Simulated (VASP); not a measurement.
A run of VASP 6.6.1 is set up as follows.

File INCAR:

```
PREC = Accurate
ENCUT = 520
EDIFF = 1E-6
ISMEAR = 0
SIGMA = 0.05
LREAL = False
LASPH = True
NELM = 100
ALGO = Normal
ISIF = 2
LWAVE = False
LCHARG = False
GGA = CA
NBANDS = 11
```

Contents of KPOINTS:

```
Automatic mesh
0
Gamma
  8 8 8
```

The input POSCAR:

```
HCl
1.0
   -2.1253690000      2.8741810000      2.1719040000
    2.1253690000     -2.8741810000      2.1719040000
    2.1253690000      2.8741810000     -2.1719040000
H Cl
1 1
Direct
    0.6865240000      0.6865240000      0.0000000000
    0.9638191330      1.0160079130     -0.0521887800
```

Potentials or basis: VASP PAW LDA potentials, release 64 (H, Cl).

The run is started by

```sh
$ cat potpaw_LDA.64/H/POTCAR potpaw_LDA.64/Cl/POTCAR > POTCAR
$ mpirun -np 1 vasp_std > vasp.out
```

Predict the largest force.

3.014 eV/Å.

What does it give for the band gap on the k mesh?

3.77 eV, direct.

Stress tensor (GPa, compression positive):
```
 -0.94   0.00   0.00
  0.00  -1.82   2.94
  0.00   2.94 -14.04
```

Caveat: forces of over 1 eV/Å show positions far from the minimum, so gaps and moduli don't describe the material at rest. A k mesh can miss the band edges.

The LDA single point behind this (2 atoms in its input) took 34 s of wall time on one MPI rank of Intel Xeon Platinum 8488C (Sapphire Rapids). The host was shared, so the time is rough.
